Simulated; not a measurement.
Runs of the program on AlIr. Symmetry: Pm-3m, No. 221, cubic system. Conventional cell: a = 2.995 Å, b = 2.995 Å, c = 2.995 Å, α = 90.00°, β = 90.00°, γ = 90.00°. Around Ir (site symmetry m-3m) lie 8 Al at 2.59 Å. Al (site symmetry m-3m) has 8 Ir at 2.59 Å as nearest neighbours. The cell comes from a database or a generator and needn't be the stable form of this composition.

```tsv
task	level	potentials or basis	spin	cell	k mesh	cutoff (eV)	basis error allowed	pressure (GPa)	V0 of scaled cells (Å³/atom)	relaxed volume (Å³/atom)	B0 (GPa)
equation of state	PBEsol	all-electron LAPW, scalar-relativistic	off	as given	9 × 9 × 9	-	0.001 eV/atom	-	13.34	-	246
equation of state	LDA	all-electron LAPW, scalar-relativistic	off	as given	9 × 9 × 9	-	0.001 eV/atom	-	(b)	-	258
relaxation of cell and atoms	BLYP	all-electron LAPW, scalar-relativistic	off	relaxed	9 × 9 × 9	-	0.001 eV/atom	0.0	-	14.20	-
band structure	r2SCAN	all-electron LAPW, scalar-relativistic	off	as given	9 × 9 × 9	247	0.001 eV/atom	(a)	-	-	-
band structure	PBEsol	all-electron LAPW, scalar-relativistic	off	as given	7 × 7 × 7	247	0.001 eV/atom	-1.5	-	-	-
equation of state	PBEsol	all-electron LAPW, scalar-relativistic	off	as given	9 × 9 × 9	-	0.0005 eV/atom	-	13.34	-	246
relaxation of cell and atoms	BLYP+D4	all-electron LAPW, scalar-relativistic	off	relaxed	9 × 9 × 9	-	0.001 eV/atom	0.0	-	13.29	-
band structure	PBEsol	all-electron LAPW, relativistic spinors	SOC, no magnetisation	as given	7 × 7 × 7	247	0.001 eV/atom	-1.5	-	-	-
```

Alike in all rows: smearing fermi-dirac 0.05 eV.

Question: Fill in the values left out.

Answer: (a) -0.4; (b) 13.08.

Caveats: the k mesh is thin for a metal, which can move the energy by tens of meV per atom (some runs).

Not every run made on this cell is shown here.

Wall-clock times with 2 atoms in the input: PBEsol band structure, 11 s; BLYP+D4 cell relaxation, 22 s; BLYP cell relaxation, 27 s; r2SCAN band structure, 29 s; LDA equation of state, 62 s; PBEsol equation of state (2 runs), 68 s each; PBEsol band structure with spin-orbit coupling, 1.8 min. They ran on one thread of various Arm Neoverse and Intel Xeon processors. This isn't a like-for-like benchmark. The hosts were shared, so the times are rough. The program was a development build.
